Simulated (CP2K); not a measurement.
Runs of CP2K 2026.2 on HfN. Symmetry: Fm-3m, No. 225, cubic system. The conventional cell has a = 4.512 Å, b = 4.512 Å, c = 4.512 Å, α = 90.00°, β = 90.00°, γ = 90.00°. Hf (site symmetry m-3m) has 6 N at 2.26 Å as nearest neighbours. Around N (site symmetry m-3m) lie 6 Hf at 2.26 Å. 

```csv
level,potentials or basis,smearing,EPS_DEFAULT,NGRIDS,points a segment of the path (NPOINTS),bands added on the path,CUTOFF of the grids,gap on the mesh (eV),pressure (GPa)
LDA,"GTH_POTENTIALS Hf GTH-PADE-q12, N GTH-PADE-q5; TZVP-MOLOPT-PBE-GTH basis",fermi-dirac 0.0259 eV,1.0E-9,4,10,6,450 Ry,none,-61.3
PBE,"POTENTIAL_UZH Hf GTH-PBE-q12, N GTH-PBE-q5; TZVP-MOLOPT-PBE-GTH basis",fermi-dirac 0.1 eV,1.0E-9,5,6,6,450 Ry,none,2.1
TB-mBJ,"POTENTIAL_UZH Hf GTH-PBE-q12, N GTH-PBE-q5; TZVP-MOLOPT-PBE-GTH basis",fermi-dirac 0.01 eV,1.0E-10,4,10,4,675 Ry,none,-
PBEsol,"POTENTIAL_UZH Hf GTH-PBE-q12, N GTH-PBE-q5; TZVP-MOLOPT-PBE-GTH basis",fermi-dirac 0.0259 eV,1.0E-9,5,6,2,450 Ry,none,(a)
PBE,"POTENTIAL_UZH Hf GTH-PBE-q12, N GTH-PBE-q5; TZVP-MOLOPT-PBE-GTH basis",fermi-dirac 0.0259 eV,1.0E-10,4,8,6,450 Ry,none,2.1
r2SCAN,"POTENTIAL_UZH Hf GTH-SCAN-q12, N GTH-SCAN-q5; TZVP-MOLOPT-SCAN-GTH basis",fermi-dirac 0.1 eV,1.0E-9,4,6,2,675 Ry,none,-4.8
```

Alike in all rows: task band structure; no spin polarisation; cell as given; k mesh 10 × 10 × 10.

Fill in the values left out.

(a) -4.3.

Caveats: spin-orbit coupling is left out, which moves the levels of the heavy elements; the basis of atomic orbitals isn't converged, which shifts pressures, moduli and gaps; the potentials were made for another functional, which shifts forces and pressure (some runs); the pressure on the cell as given is tens of GPa (some runs); this is a model potential without an energy functional, so only levels have meaning (some runs).

A k mesh can miss the band edges, and the runs leave out spin-orbit coupling on Hf.

A gap of «none» marks a metal or a gap under the smearing width.

Wall times with 2 atoms in the input: LDA band structure, 55 s; PBEsol band structure, 56 s; PBE band structure (2 runs), 57 to 67 s each; r2SCAN band structure, 94 s; TB-mBJ band structure, 4.4 min. They ran on 2 threads of Arm Neoverse V2. Launch command: `OMP_NUM_THREADS=2 cp2k.psmp -i hfn_bands.inp -o hfn_bands.out`. The times give a sense of scale, and aren't a controlled comparison. The hosts were shared with other jobs.
